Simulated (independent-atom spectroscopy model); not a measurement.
Model calculation of the refractive index n = 1 − δ + i β from Henke atomic scattering factors, independent atoms; the tables cover 30 eV to 30 keV.

The intended calculation: Bi₂Ir, density 13.482 g/cm³, photon energy 22162.9 eV.

Problem. This was typed. What does the program do?

```yaml
formula: Bi2Ir
density: 1.3482   # g/cm3
photon_energy: 22162.9   # eV
```

Solution. It runs and returns δ = 4.486e-07, β = 3.759e-08. The density was typed ten times too small, and δ and β scale with it. The sound input gives δ = 4.486e-06 and β = 3.759e-07.
